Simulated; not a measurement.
The system is ScS.

```
Sc S
1.0
     0.00000    2.58300    2.58300
     2.58300    0.00000    2.58300
     2.58300    2.58300    0.00000
Sc S
1 1
Direct
  0.50000 0.50000 0.50000
  0.00000 0.00000 0.00000
```

Base run:

```yaml
Program: an electronic-structure code
Functional: r2SCAN
Potentials_or_basis: built-in PAW
Cutoff: "500 eV (not typed: the program's choice for these potentials)"
k_mesh: 9 × 9 × 9
Occupations: fermi-dirac, width 0.05 eV
Spin: no spin polarisation
```

Its results: band gap on the k mesh none (metal or under the smearing width); pressure 2.8 GPa.

Q: After a change of settings the same cell gave: band gap on the k mesh none (metal or under the smearing width); pressure 6.0 GPa. Which change was it?
A. functional from r2SCAN to PBEsol; cutoff from 500 eV (not typed: the program's choice for these potentials) to 420 eV (not typed: the program's choice for these potentials)
B. functional from r2SCAN to LDA; cutoff from 500 eV (not typed: the program's choice for these potentials) to 420 eV (not typed: the program's choice for these potentials)
C. functional from r2SCAN to RPBE; cutoff from 500 eV (not typed: the program's choice for these potentials) to 420 eV (not typed: the program's choice for these potentials)
D. functional from r2SCAN to BLYP; cutoff from 500 eV (not typed: the program's choice for these potentials) to 420 eV (not typed: the program's choice for these potentials)

A: C.

Caveats: the PAW data sets come from PBE, with cores solved anew for the run's functional, which leaves a small shift of forces and pressure.

Runs at the PBE level aren't shown here.

Time and hardware: 6 timed runs behind this (inputs of 2 atoms) needed 1.1 to 3.6 s of wall time each (median 1.2 s), on 2 threads of Arm Neoverse V2. For example: LDA band structure, 1.1 s; RPBE band structure, 1.2 s; PBEsol band structure, 1.2 s; BLYP band structure, 1.3 s; r2SCAN band structure, 3.6 s. Each time covers all that its run computed. The hosts were shared with other jobs. The program was a development build.
